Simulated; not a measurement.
Input for the program (plane-wave DFT, PAW):

```yaml
crystal:
  lattice:
    - [10.7, 0.0, 0.0]
    - [0.0, 9.3, 0.0]
    - [0.0, 0.0, 1.9680420079]
  atoms:
    - { symbol: V, position: [0.4219168662, 0.5, 0.0], spin: 1.5 }
    - { symbol: O, position: [0.5780831338, 0.5, 0.5], spin: 0.5 }
basis:
  ecutwfc: 420
kpoints:
  mp_grid: { grid: [1, 1, 32] }
hamiltonian:
  xc: pbesol
scf:
  occupations: { method: gaussian, width: 0.05 }
output:
  forces: true
  stress: true
  eigenvalues: true
  populations: true
  write_density: true
  write_potential: true
  elf: true
  volumetric_format: npy
magnetization:
  spin_polarized: true
relax:
  adjacent_minimum: "off"
  f_tol: 0.01
  max_steps: 45
  cell: { fix: [a, b, alpha, beta, gamma], stress_tol: 0.03 }
```

Launched with
```bash
dft run input.yaml --threads 2 --pin off --max-ram 5120MiB --backend cpu --events-out ev --progress --plain --runs-dir out
```

Theory: DFT PBEsol, scalar-relativistic, plane waves, PAW.

From the run's log, abridged (iterations and final results):

```
SCF iter   1: F=—  HF=-3437.612859 eV  |F-HF|=—  |Δ(HF+E_count)|=         —  Δρ=2.34e-2 (↑1.29e-2 ↓2.34e-2) dr2=2.73e0  dr2_m=2.02e-1  M=1.485 μB ∫|m|=1.487 μB  β_m=0.30  ethr=3.10e-3  ⟨swp⟩=6.7  Hψ=3022  notcnv=0
Mixer restart at iter 1: flushing history
spin=Collinear: LDOS preconditioning applied to the charge; magnetization (m = ρ↑ − ρ↓) channel mixes plain (no charge-response kernel on spin).
SCF iter   2: F=—  HF=-3439.181723 eV  |F-HF|=—  |Δ(HF+E_count)|=    1.57e0  Δρ=1.63e-2 (↑8.90e-3 ↓1.63e-2) dr2=1.09e0  dr2_m=1.35e-1  M=1.503 μB ∫|m|=1.505 μB  β_m=0.57  ethr=3.10e-3  ⟨swp⟩=2.5  Hψ=1086  notcnv=0  defer=40
spin=Collinear: Resta preconditioning applied to the charge; magnetization (m = ρ↑ − ρ↓) channel mixes plain (no charge-response kernel on spin).
SCF iter   3: F=—  HF=-3440.953596 eV  |F-HF|=—  |Δ(HF+E_count)|=    1.77e0  Δρ=4.86e-3 (↑3.53e-3 ↓4.86e-3) dr2=7.88e-2  dr2_m=2.13e-2  M=1.460 μB ∫|m|=1.474 μB  β_m=0.71  ethr=3.10e-3  ⟨swp⟩=2.9  Hψ=906  notcnv=0  defer=40
SCF iter   4: F=—  HF=-3441.094475 eV  |F-HF|=—  |Δ(HF+E_count)|=         —  Δρ=5.63e-3 (↑5.63e-3 ↓3.26e-3) dr2=3.21e-2  dr2_m=2.89e-2  M=1.338 μB ∫|m|=1.385 μB  β_m=0.71  ethr=4.15e-4  ⟨swp⟩=2.9  Hψ=1233  notcnv=0  defer=43
SCF iter   5: F=—  HF=-3441.089231 eV  |F-HF|=—  |Δ(HF+E_count)|=   5.24e-3  Δρ=1.61e-3 (↑1.08e-3 ↓1.61e-3) dr2=1.13e-2  dr2_m=1.97e-3  M=1.331 μB ∫|m|=1.394 μB  β_m=0.76  ethr=1.69e-4  ⟨swp⟩=2.6  Hψ=986  notcnv=0  defer=43
SCF iter   6: F=—  HF=-3441.091043 eV  |F-HF|=—  |Δ(HF+E_count)|=   1.81e-3  Δρ=1.25e-3 (↑1.25e-3 ↓9.04e-4) dr2=8.49e-3  dr2_m=4.20e-4  M=1.332 μB ∫|m|=1.389 μB  β_m=0.64  ethr=5.93e-5  ⟨swp⟩=2.1  Hψ=998  notcnv=0  defer=43
SCF iter   7: F=—  HF=-3441.091553 eV  |F-HF|=—  |Δ(HF+E_count)|=   5.10e-4  Δρ=7.39e-4 (↑7.39e-4 ↓4.49e-4) dr2=2.52e-3  dr2_m=1.85e-4  M=1.329 μB ∫|m|=1.388 μB  β_m=0.79  ethr=4.47e-5  ⟨swp⟩=1.6  Hψ=623  notcnv=0  defer=43
SCF iter   8: F=—  HF=-3441.091504 eV  |F-HF|=—  |Δ(HF+E_count)|=   4.91e-5  Δρ=1.96e-4 (↑1.96e-4 ↓1.76e-4) dr2=1.87e-4  dr2_m=2.47e-5  M=1.324 μB ∫|m|=1.387 μB  β_m=0.85  ethr=1.32e-5  ⟨swp⟩=2.5  Hψ=726  notcnv=0  defer=44
SCF iter   9: F=—  HF=-3441.091506 eV  |F-HF|=—  |Δ(HF+E_count)|=   2.22e-6  Δρ=6.92e-5 (↑6.92e-5 ↓4.25e-5) dr2=6.44e-6  dr2_m=4.40e-6  M=1.322 μB ∫|m|=1.386 μB  β_m=0.93  ethr=9.87e-7  ⟨swp⟩=2.3  Hψ=688  notcnv=0  defer=44
SCF iter  10: F=—  HF=-3441.091610 eV  |F-HF|=—  |Δ(HF+E_count)|=   1.04e-4  Δρ=1.03e-5 (↑1.03e-5 ↓8.13e-6) dr2=5.24e-7  dr2_m=5.25e-8  M=1.320 μB ∫|m|=1.385 μB  β_m=0.93  ethr=3.39e-8  ⟨swp⟩=2.1  Hψ=798  notcnv=0  defer=44
SCF iter  11: F=—  HF=-3441.091610 eV  |F-HF|=—  |Δ(HF+E_count)|=   7.76e-8  Δρ=2.47e-6 (↑2.19e-6 ↓2.47e-6) dr2=1.41e-8  dr2_m=5.47e-9  M=1.320 μB ∫|m|=1.385 μB  β_m=0.97  ethr=2.76e-9  ⟨swp⟩=2.5  Hψ=825  notcnv=0  defer=44
SCF iter  12: F=—  HF=-3441.091610 eV  |F-HF|=—  |Δ(HF+E_count)|=   3.41e-9  Δρ=2.65e-6 (↑1.54e-6 ↓2.65e-6) dr2=4.77e-8  dr2_m=2.08e-9  M=1.320 μB ∫|m|=1.385 μB  β_m=0.98  ethr=7.40e-11  ⟨swp⟩=11.2  Hψ=3366  notcnv=0
SCF iter  13: F=-3441.091610 eV  HF=-3441.091610 eV  |F-HF|=1.79e-9  |Δ(HF+E_count)|=   2.37e-9  Δρ=6.41e-7 (↑3.28e-7 ↓6.41e-7) dr2=1.93e-9  dr2_m=1.10e-10  M=1.320 μB ∫|m|=1.385 μB  ethr=7.40e-11  ⟨swp⟩=7.8  Hψ=2591  notcnv=0
SCF 1 converged in 13 iterations: F = -3441.091610 eV  dr2 = 1.93e-9
relax step   1: F+E_penalty+E_count = -3441.09160981 eV  Δ(F+E_penalty+E_count) = +0.000e0 eV  max|allowed force component| = 2.180e0 eV/Å  Δτ_max = 0.0000 Å  P = +1.169 GPa  Ω = 195.840 Å³  fix = [a, b, alpha, beta, gamma]  reactions: a -3.003, b -0.014 GPa (13 SCF iters, dr2 threshold 1.00e-7 eV, accepted)
Crystal: 2 atoms, lattice volume = 205.407 Å³
Basis set: ecut = 420 eV, 4047 PW (Γ), exchange–correlation on 144×128×30 points (8 copies of the dense FFT grid, shifted against one another)
Initial density: handed on by an earlier stage of this run
Starting moments: Σ|m| = 2 μB on 2 of 2 sites; this step starts from the density that it was given
Initial wavefunctions: those handed on with the density
SCF iter   1: F=—  HF=-3441.553284 eV  |F-HF|=—  |Δ(HF+E_count)|=         —  Δρ=7.63e-3 (↑5.46e-3 ↓7.63e-3) dr2=1.69e-1  dr2_m=4.99e-2  M=0.999 μB ∫|m|=1.319 μB  β_m=0.30  ethr=8.76e-4  ⟨swp⟩=1.0  Hψ=3267  notcnv=0
spin=Collinear: LDOS preconditioning applied to the charge; magnetization (m = ρ↑ − ρ↓) channel mixes plain (no charge-response kernel on spin).
SCF iter   2: F=—  HF=-3441.580914 eV  |F-HF|=—  |Δ(HF+E_count)|=   2.76e-2  Δρ=4.88e-3 (↑3.94e-3 ↓4.88e-3) dr2=5.94e-2  dr2_m=2.39e-2  M=1.007 μB ∫|m|=1.317 μB  β_m=0.56  ethr=8.76e-4  ⟨swp⟩=2.5  Hψ=714  notcnv=0
SCF iter   3: F=—  HF=-3441.618265 eV  |F-HF|=—  |Δ(HF+E_count)|=   3.74e-2  Δρ=8.58e-4 (↑8.03e-4 ↓8.58e-4) dr2=1.28e-3  dr2_m=1.03e-3  M=1.013 μB ∫|m|=1.318 μB  β_m=0.65  ethr=3.12e-4  ⟨swp⟩=2.8  Hψ=1072  notcnv=0  defer=17
SCF iter   4: F=—  HF=-3441.621741 eV  |F-HF|=—  |Δ(HF+E_count)|=   3.48e-3  Δρ=3.03e-4 (↑1.93e-4 ↓3.03e-4) dr2=2.51e-4  dr2_m=8.32e-5  M=1.010 μB ∫|m|=1.311 μB  β_m=0.75  ethr=6.75e-6  ⟨swp⟩=2.3  Hψ=969  notcnv=0  defer=33
SCF iter   5: F=—  HF=-3441.622180 eV  |F-HF|=—  |Δ(HF+E_count)|=   4.38e-4  Δρ=1.14e-4 (↑1.10e-4 ↓1.14e-4) dr2=3.36e-5  dr2_m=1.69e-5  M=1.006 μB ∫|m|=1.304 μB  β_m=0.83  ethr=1.32e-6  ⟨swp⟩=2.9  Hψ=825  notcnv=0  defer=38
SCF iter   6: F=—  HF=-3441.621480 eV  |F-HF|=—  |Δ(HF+E_count)|=   7.00e-4  Δρ=6.82e-5 (↑6.82e-5 ↓3.65e-5) dr2=1.29e-5  dr2_m=3.80e-6  M=1.004 μB ∫|m|=1.301 μB  β_m=0.92  ethr=1.77e-7  ⟨swp⟩=2.5  Hψ=837  notcnv=0  defer=38
SCF iter   7: F=—  HF=-3441.621486 eV  |F-HF|=—  |Δ(HF+E_count)|=   6.42e-6  Δρ=2.16e-5 (↑2.16e-5 ↓1.59e-5) dr2=1.13e-6  dr2_m=3.61e-7  M=1.003 μB ∫|m|=1.299 μB  β_m=0.92  ethr=6.81e-8  ⟨swp⟩=2.7  Hψ=756  notcnv=0  defer=38
SCF iter   8: F=—  HF=-3441.621488 eV  |F-HF|=—  |Δ(HF+E_count)|=   1.14e-6  Δρ=7.33e-6 (↑4.81e-6 ↓7.33e-6) dr2=1.28e-7  dr2_m=4.73e-8  M=1.003 μB ∫|m|=1.298 μB  β_m=0.88  ethr=5.96e-9  ⟨swp⟩=2.1  Hψ=757  notcnv=0  defer=38
SCF iter   9: F=-3441.621488 eV  HF=-3441.621488 eV  |F-HF|=1.66e-8  |Δ(HF+E_count)|=   9.93e-8  Δρ=2.59e-6 (↑1.36e-6 ↓2.59e-6) dr2=3.41e-8  dr2_m=5.03e-9  M=1.003 μB ∫|m|=1.298 μB  β_m=0.94  ethr=6.76e-10  ⟨swp⟩=10.5  Hψ=3278  notcnv=0
SCF iter  10: F=-3441.621488 eV  HF=-3441.621488 eV  |F-HF|=4.15e-10  |Δ(HF+E_count)|=   1.34e-8  Δρ=7.12e-7 (↑5.70e-7 ↓7.12e-7) dr2=1.40e-9  dr2_m=4.24e-10  M=1.002 μB ∫|m|=1.297 μB  ethr=1.79e-10  ⟨swp⟩=6.0  Hψ=2694  notcnv=0
SCF 2 converged in 10 iterations: F = -3441.621488 eV  dr2 = 1.40e-9
relax step   2: F+E_penalty+E_count = -3441.62148762 eV  Δ(F+E_penalty+E_count) = -5.299e-1 eV  max|allowed force component| = 2.748e0 eV/Å  Δτ_max = 0.0385 Å  P = +0.447 GPa  Ω = 205.407 Å³  energy of the carried Pulay correction = -4.227e-3 eV  fix = [a, b, alpha, beta, gamma]  reactions: a -3.469, b -0.035 GPa (10 SCF iters, dr2 threshold 2.00e-7 eV, accepted)
Crystal: 2 atoms, lattice volume = 214.962 Å³
Basis set: ecut = 420 eV, 4199 PW (Γ), exchange–correlation on 144×128×30 points (8 copies of the dense FFT grid, shifted against one another)
SCF iter   1: F=—  HF=-3441.674302 eV  |F-HF|=—  |Δ(HF+E_count)|=         —  Δρ=1.33e-2 (↑1.33e-2 ↓1.28e-2) dr2=5.55e-1  dr2_m=1.34e-1  M=1.117 μB ∫|m|=1.205 μB  β_m=0.30  ethr=2.91e-3  ⟨swp⟩=1.0  Hψ=3564  notcnv=0
   ...
the starting moments were not kept: 1 of 2 ended reversed and 1 kept their direction, counting a site from 0.1 μB. The largest reversed, site 1 (counted from 0, in the order of the report's site_moments_mub), started with +0.5 μB and closes at -1.4e-1 μB in its sphere.
SCF 27 converged in 6 iterations: F = -3444.509970 eV  dr2 = 4.79e-10
relax step  27: F+E_penalty+E_count = -3444.50997028 eV  Δ(F+E_penalty+E_count) = -1.699e-5 eV  max|allowed force component| = 8.448e-4 eV/Å  Δτ_max = 0.0008 Å  P = +0.002 GPa  Ω = 333.548 Å³  energy of the carried Pulay correction = -6.765e-3 eV  fix = [a, b, alpha, beta, gamma]  reactions: a +0.008, b +0.000 GPa (6 SCF iters, dr2 threshold 9.57e-9 eV, accepted)
SCF iter   1: F=—  HF=-3444.517672 eV  |F-HF|=—  |Δ(HF+E_count)|=         —  Δρ=1.55e-4 (↑1.55e-4 ↓1.46e-4) dr2=1.12e-4  dr2_m=7.13e-7  M=3.000 μB ∫|m|=3.309 μB  β_m=0.65  ethr=1.25e-6  ⟨swp⟩=2.8  Hψ=4136  notcnv=0
spin=Collinear: LDOS preconditioning applied to the charge; magnetization (m = ρ↑ − ρ↓) channel mixes plain (no charge-response kernel on spin).
SCF iter   2: F=—  HF=-3444.519084 eV  |F-HF|=—  |Δ(HF+E_count)|=   1.41e-3  Δρ=6.90e-5 (↑6.90e-5 ↓6.46e-5) dr2=3.67e-5  dr2_m=5.19e-7  M=3.000 μB ∫|m|=3.309 μB  β_m=0.41  ethr=5.88e-7  ⟨swp⟩=2.0  Hψ=872  notcnv=0
SCF iter   3: F=—  HF=-3444.519274 eV  |F-HF|=—  |Δ(HF+E_count)|=   1.90e-4  Δρ=3.45e-5 (↑3.37e-5 ↓3.45e-5) dr2=3.39e-6  dr2_m=6.62e-8  M=3.000 μB ∫|m|=3.310 μB  β_m=0.59  ethr=1.93e-7  ⟨swp⟩=2.0  Hψ=768  notcnv=0
SCF iter   4: F=—  HF=-3444.519514 eV  |F-HF|=—  |Δ(HF+E_count)|=   2.40e-4  Δρ=8.96e-6 (↑8.52e-6 ↓8.96e-6) dr2=4.90e-7  dr2_m=5.52e-8  M=3.000 μB ∫|m|=3.310 μB  β_m=0.71  ethr=1.78e-8  ⟨swp⟩=2.4  Hψ=847  notcnv=0
SCF iter   5: F=—  HF=-3444.519518 eV  |F-HF|=—  |Δ(HF+E_count)|=   4.53e-6  Δρ=6.43e-6 (↑6.43e-6 ↓2.59e-6) dr2=5.98e-8  dr2_m=4.81e-8  M=3.000 μB ∫|m|=3.310 μB  β_m=0.77  ethr=2.58e-9  ⟨swp⟩=2.8  Hψ=796  notcnv=0
SCF iter   6: F=—  HF=-3444.519519 eV  |F-HF|=—  |Δ(HF+E_count)|=   4.31e-7  Δρ=1.99e-6 (↑1.99e-6 ↓7.77e-7) dr2=4.62e-9  dr2_m=4.82e-9  M=3.000 μB ∫|m|=3.310 μB  β_m=0.88  ethr=3.15e-10  ⟨swp⟩=2.0  Hψ=818  notcnv=0
SCF iter   7: F=—  HF=-3444.519519 eV  |F-HF|=—  |Δ(HF+E_count)|=   2.39e-8  Δρ=6.03e-7 (↑6.03e-7 ↓2.24e-7) dr2=9.95e-10  dr2_m=3.21e-10  M=3.000 μB ∫|m|=3.310 μB  β_m=0.94  ethr=2.43e-11  ⟨swp⟩=2.3  Hψ=832  notcnv=0
SCF iter   8: F=—  HF=-3444.519519 eV  |F-HF|=—  |Δ(HF+E_count)|=   3.42e-9  Δρ=2.45e-7 (↑2.45e-7 ↓9.77e-8) dr2=1.97e-10  dr2_m=4.00e-11  M=3.000 μB ∫|m|=3.310 μB  β_m=0.91  ethr=5.24e-12  ⟨swp⟩=2.3  Hψ=855  notcnv=0
SCF iter   9: F=—  HF=-3444.519523 eV  |F-HF|=—  |Δ(HF+E_count)|=   4.17e-6  Δρ=1.06e-7 (↑1.06e-7 ↓4.34e-8) dr2=5.80e-11  dr2_m=6.07e-12  M=3.000 μB ∫|m|=3.310 μB  β_m=0.86  ethr=1.03e-12  ⟨swp⟩=3.6  Hψ=1018  notcnv=0
SCF iter  10: F=—  HF=-3444.519523 eV  |F-HF|=—  |Δ(HF+E_count)|=  6.68e-10  Δρ=1.34e-8 (↑1.34e-8 ↓1.24e-8) dr2=2.02e-12  dr2_m=1.66e-13  M=3.000 μB ∫|m|=3.310 μB  β_m=0.93  ethr=1.00e-12  ⟨swp⟩=2.1  Hψ=609  notcnv=0
SCF iter  11: F=-3444.519523 eV  HF=-3444.519523 eV  |F-HF|=6.82e-12  |Δ(HF+E_count)|=  1.09e-10  Δρ=2.08e-8 (↑2.08e-8 ↓9.49e-9) dr2=2.70e-12  dr2_m=1.40e-13  M=3.000 μB ∫|m|=3.310 μB  ethr=1.00e-12  ⟨swp⟩=4.2  Hψ=1937  notcnv=0
the search or the solves at the SCF's close seem to have found levels that the self-consistency loop had missed (the run counts 1). By its estimate they hold under 1e-12 electrons; where the run keeps them, the occupations were computed again with them
the starting moments were not kept: 1 of 2 ended reversed and 1 kept their direction, counting a site from 0.1 μB. The largest reversed, site 1 (counted from 0, in the order of the report's site_moments_mub), started with +0.5 μB and closes at -1.4e-1 μB in its sphere.
SCF 28 converged in 11 iterations: F = -3444.519523 eV  dr2 = 2.70e-12
Crystal: 2 atoms, lattice volume = 334.145 Å³
Basis set: ecut = 420 eV, 6559 PW (Γ), exchange–correlation on 144×128×48 points (8 copies of the dense FFT grid, shifted against one another)
SCF iter   1: F=—  HF=-3444.519324 eV  |F-HF|=—  |Δ(HF+E_count)|=         —  Δρ=1.37e-4 (↑1.37e-4 ↓1.04e-4) dr2=5.25e-5  dr2_m=2.74e-5  M=3.000 μB ∫|m|=3.312 μB  β_m=0.65  ethr=2.94e-7  ⟨swp⟩=2.5  Hψ=2994  notcnv=0
spin=Collinear: LDOS preconditioning applied to the charge; magnetization (m = ρ↑ − ρ↓) channel mixes plain (no charge-response kernel on spin).
SCF iter   2: F=—  HF=-3444.519498 eV  |F-HF|=—  |Δ(HF+E_count)|=   1.74e-4  Δρ=6.16e-5 (↑6.16e-5 ↓4.07e-5) dr2=1.02e-5  dr2_m=4.77e-6  M=3.000 μB ∫|m|=3.311 μB  β_m=0.52  ethr=2.76e-7  ⟨swp⟩=2.1  Hψ=844  notcnv=0
SCF iter   3: F=—  HF=-3444.519507 eV  |F-HF|=—  |Δ(HF+E_count)|=   9.51e-6  Δρ=3.21e-5 (↑3.21e-5 ↓2.15e-5) dr2=2.03e-6  dr2_m=1.53e-6  M=3.000 μB ∫|m|=3.311 μB  β_m=0.63  ethr=5.36e-8  ⟨swp⟩=2.0  Hψ=657  notcnv=0
SCF iter   4: F=—  HF=-3444.519512 eV  |F-HF|=—  |Δ(HF+E_count)|=   4.55e-6  Δρ=1.41e-5 (↑1.41e-5 ↓7.90e-6) dr2=3.82e-7  dr2_m=2.46e-7  M=3.000 μB ∫|m|=3.311 μB  β_m=0.81  ethr=1.07e-8  ⟨swp⟩=2.4  Hψ=720  notcnv=0
SCF iter   5: F=—  HF=-3444.519514 eV  |F-HF|=—  |Δ(HF+E_count)|=   1.78e-6  Δρ=5.71e-6 (↑5.71e-6 ↓2.01e-6) dr2=7.27e-8  dr2_m=3.12e-8  M=3.000 μB ∫|m|=3.311 μB  β_m=0.80  ethr=2.01e-9  ⟨swp⟩=2.1  Hψ=776  notcnv=0
SCF iter   6: F=—  HF=-3444.519514 eV  |F-HF|=—  |Δ(HF+E_count)|=   2.24e-8  Δρ=1.36e-6 (↑1.36e-6 ↓5.99e-7) dr2=2.68e-9  dr2_m=2.01e-9  M=3.000 μB ∫|m|=3.311 μB  β_m=0.86  ethr=3.83e-10  ⟨swp⟩=2.0  Hψ=818  notcnv=0
SCF iter   7: F=-3444.519514 eV  HF=-3444.519514 eV  |F-HF|=1.15e-9  |Δ(HF+E_count)|=   3.26e-8  Δρ=6.75e-7 (↑6.75e-7 ↓2.17e-7) dr2=1.57e-9  dr2_m=3.21e-10  M=3.000 μB ∫|m|=3.311 μB  β_m=0.93  ethr=1.41e-11  ⟨swp⟩=5.5  Hψ=2688  notcnv=0
SCF iter   8: F=-3444.519514 eV  HF=-3444.519514 eV  |F-HF|=5.46e-11  |Δ(HF+E_count)|=   2.13e-9  Δρ=1.99e-7 (↑1.99e-7 ↓6.85e-8) dr2=1.65e-10  dr2_m=1.69e-11  M=3.000 μB ∫|m|=3.311 μB  β_m=0.83  ethr=8.26e-12  ⟨swp⟩=4.9  Hψ=2507  notcnv=0
SCF iter   9: F=-3444.519514 eV  HF=-3444.519514 eV  |F-HF|=3.64e-12  |Δ(HF+E_count)|=  6.09e-11  Δρ=2.39e-8 (↑2.39e-8 ↓1.20e-8) dr2=2.94e-12  dr2_m=2.97e-13  M=3.000 μB ∫|m|=3.311 μB  ethr=1.00e-12  ⟨swp⟩=3.5  Hψ=2061  notcnv=0
the starting moments were not kept: 1 of 2 ended reversed and 1 kept their direction, counting a site from 0.1 μB. The largest reversed, site 1 (counted from 0, in the order of the report's site_moments_mub), started with +0.5 μB and closes at -1.4e-1 μB in its sphere.
SCF 29 converged in 9 iterations: F = -3444.519514 eV  dr2 = 2.94e-12
relax step  29: F+E_penalty+E_count = -3444.51951375 eV  Δ(F+E_penalty+E_count) = +9.041e-6 eV  max|allowed force component| = 4.835e-4 eV/Å  Δτ_max = 0.0026 Å  P = +0.000 GPa  Ω = 334.145 Å³  energy of the carried Pulay correction = -1.330e-4 eV  fix = [a, b, alpha, beta, gamma]  reactions: a -0.003, b -0.009 GPa (9 SCF iters, accepted)
SCF iter   1: F=—  HF=-3444.519289 eV  |F-HF|=—  |Δ(HF+E_count)|=         —  Δρ=8.33e-6 (↑8.33e-6 ↓7.69e-6) dr2=6.92e-8  dr2_m=8.40e-9  M=3.000 μB ∫|m|=3.311 μB  β_m=0.65  ethr=2.56e-7  ⟨swp⟩=3.0  Hψ=4261  notcnv=0
spin=Collinear: LDOS preconditioning applied to the charge; magnetization (m = ρ↑ − ρ↓) channel mixes plain (no charge-response kernel on spin).
SCF iter   2: F=—  HF=-3444.519585 eV  |F-HF|=—  |Δ(HF+E_count)|=   2.96e-4  Δρ=3.08e-6 (↑3.08e-6 ↓2.81e-6) dr2=1.81e-8  dr2_m=1.28e-9  M=3.000 μB ∫|m|=3.311 μB  β_m=0.44  ethr=3.64e-10  ⟨swp⟩=2.9  Hψ=904  notcnv=0
SCF iter   3: F=—  HF=-3444.519604 eV  |F-HF|=—  |Δ(HF+E_count)|=   1.87e-5  Δρ=2.18e-6 (↑2.18e-6 ↓2.01e-6) dr2=3.22e-9  dr2_m=6.46e-10  M=3.000 μB ∫|m|=3.311 μB  β_m=0.66  ethr=9.51e-11  ⟨swp⟩=2.5  Hψ=744  notcnv=0
SCF iter   4: F=—  HF=-3444.519651 eV  |F-HF|=—  |Δ(HF+E_count)|=   4.67e-5  Δρ=5.55e-7 (↑5.55e-7 ↓4.60e-7) dr2=7.35e-10  dr2_m=8.05e-11  M=3.000 μB ∫|m|=3.311 μB  β_m=0.77  ethr=1.69e-11  ⟨swp⟩=3.8  Hψ=901  notcnv=0
SCF iter   5: F=—  HF=-3444.519656 eV  |F-HF|=—  |Δ(HF+E_count)|=   4.82e-6  Δρ=7.80e-8 (↑7.80e-8 ↓4.45e-8) dr2=3.01e-11  dr2_m=4.02e-12  M=3.000 μB ∫|m|=3.311 μB  β_m=0.76  ethr=3.87e-12  ⟨swp⟩=3.2  Hψ=826  notcnv=0
SCF iter   6: F=—  HF=-3444.519652 eV  |F-HF|=—  |Δ(HF+E_count)|=   4.07e-6  Δρ=7.89e-8 (↑7.89e-8 ↓3.01e-8) dr2=4.34e-11  dr2_m=6.54e-12  M=3.000 μB ∫|m|=3.311 μB  β_m=0.76  ethr=1.00e-12  ⟨swp⟩=3.5  Hψ=964  notcnv=0
SCF iter   7: F=—  HF=-3444.519652 eV  |F-HF|=—  |Δ(HF+E_count)|=   1.81e-9  Δρ=3.99e-8 (↑3.99e-8 ↓1.04e-8) dr2=1.17e-11  dr2_m=1.45e-12  M=3.000 μB ∫|m|=3.311 μB  β_m=0.88  ethr=1.00e-12  ⟨swp⟩=1.5  Hψ=579  notcnv=0
SCF iter   8: F=-3444.519652 eV  HF=-3444.519652 eV  |F-HF|=2.27e-12  |Δ(HF+E_count)|=   2.03e-9  Δρ=9.91e-9 (↑9.91e-9 ↓3.53e-9) dr2=7.12e-13  dr2_m=6.56e-14  M=3.000 μB ∫|m|=3.311 μB  ethr=1.00e-12  ⟨swp⟩=4.3  Hψ=2128  notcnv=0
the starting moments were not kept: 1 of 2 ended reversed and 1 kept their direction, counting a site from 0.1 μB. The largest reversed, site 1 (counted from 0, in the order of the report's site_moments_mub), started with +0.5 μB and closes at -1.4e-1 μB in its sphere.
SCF 30 converged in 8 iterations: F = -3444.519652 eV  dr2 = 7.12e-13
WARN: The output density's exchange-correlation potential varies sharply where the density is thin. Do not read a vacuum level from v_tot or v_xc, or from such a field of the output density. On a cell that repeats whose density bears no net charge and no dipole along the vacuum's axis use v_es (v_loc + v_h of the components); under efield.dipole_correction with no amplitude use v_es + v_field, which holds any external_charges[].barrier, or the levels of the report's work_function block, which leave it out; under a non-zero efield.amplitude the vacuum is tilted and has no level; on a cell that repeats and bears such a dipole with no correction it is tilted too, and efield.dipole_correction wi ...
SCF converged after 8 iterations
Magnetization: 3.0000 μB (11.0000 up, 8.0000 down)
Absolute magnetization: 3.3107 μB (∫|ρ↑−ρ↓|, with the PAW one-centre terms)
Spin contamination: 0.0228 ħ² per cell (⟨S²⟩ above its minimum at these occupations)
Per-site moments (μB) at R_I (Å): [(1.62819392, 0.73020389), (-0.14358100, 0.73020389)]
Free energy (F): -3444.519652 eV
Harris-Foulkes:  -3444.519652 eV  (|F-HF|=2.27e-12)
Internal energy: -3444.517087 eV  (E = F + TS)
E sigma→0 (E₀):  -3444.518369 eV
Entropy (-TS):   -0.002564 eV (-1.282 meV/atom)
Fermi energy:    -2.977329 eV
--- Per-component energies (eV) ---
  E_band       = -477.103300
  E_kinetic    = 507.275944
  E_local      = -5227.963205  (includes V_loc(G=0)·N_el)
  E_nonlocal   = 9.081563
  E_hartree    = 2362.018505
  E_xc         = -197.973271
  E_vxc        = -252.461228  (∫ρ·V_xc dr)
  E_paw        = -1241.672251  (= ΣΔE_a)
  E_vpaw       = -237.076045  (= ΣTr[D̂ρ^β])
  E_aug_tail   = 0.002712  (compensation charges beyond the density's cutoff)
  E_ewald      = 344.527948
  E_core_change = 0.184967  (= ΣΔE_core)
  E_smearing   = -0.002564  (= −TS)
--- Forces (eV/Å), atoms counted from 1 ---
  atom   1  V     -0.00053521     0.00000000     0.00000000
  atom   2  O      0.00053580     0.00000000     0.00000000
--- Stress (GPa, compression-positive) ---
       -0.002737       0.000000       0.000000
        0.000000      -0.009378       0.000000
        0.000000       0.000000       0.012804
  P = ⅓ Tr σ = 0.0002 GPa (0.002 kbar)
--- Band table (eV; the first three rows and the last of 34) ---
  k-point 0 ↑: bands = ["-67.7478", "-42.0610", "-41.6339", "-41.6209", "-21.9488", "-8.1041", "-7.8910", "-7.0088", "-3.7370", "-3.1966", "-3.1083", "-3.0383", "-0.5323", "0.3061", "0.4639"]
  k-point 1 ↑: bands = ["-67.7477", "-42.0624", "-41.6338", "-41.6208", "-21.9405", "-8.2001", "-7.7930", "-7.0207", "-3.7337", "-3.1929", "-3.1598", "-2.9648", "-0.5731", "0.3188", "0.4718"]
  k-point 2 ↑: bands = ["-67.7476", "-42.0665", "-41.6336", "-41.6205", "-21.9157", "-8.3536", "-7.6340", "-7.0555", "-3.7242", "-3.2159", "-3.1821", "-2.8443", "-0.6832", "0.3485", "0.4955"]
  k-point 16 ↓: bands = ["-65.4792", "-40.5987", "-39.0727", "-39.0314", "-21.1764", "-9.0419", "-7.7786", "-7.0867", "-0.9224", "-0.8213", "-0.4438", "-0.3253", "0.5170", "3.0442", "3.2769"]
--- Relaxed structure (26 steps of the walk, 24 accepted, 4 SCFs on fresh bases) ---
  F+E_penalty+E_count = -3444.51965151 eV   max|allowed force component| = 5.355e-4 eV/Å   (the final SCF, on the basis selected at the relaxed cell)
  cell:  # Å, volume = 334.1451 Å³
    - [10.7, 0.0, 0.0]
    - [0.0, 9.3, 0.0]
    - [0.0, 0.0, 3.35790481]
  atoms:
    - { symbol: V, position: [0.47378609, 0.5, 0.0] }
    - { symbol: O, position: [0.52621390, 0.5, 0.5] }
--- Löwdin populations: 2 sites ---
  site symbol q [e]    m [muB]
     0      V     12.1778     3.0904
     1      O      6.7161    -0.1545
  spilling = 0.005582 (of n_electrons = 19.000000)
```

The relaxation met its thresholds.

The run took 7.6 min on 2 threads of Intel(R) Xeon(R) Platinum 8259CL CPU @ 2.50GHz (Skylake/Cascade Lake), with other jobs on the host, peak memory 0.67 GiB.

The cell holds one magnetic atom, so it can only be ferromagnetic; an antiferromagnetic order may lie lower.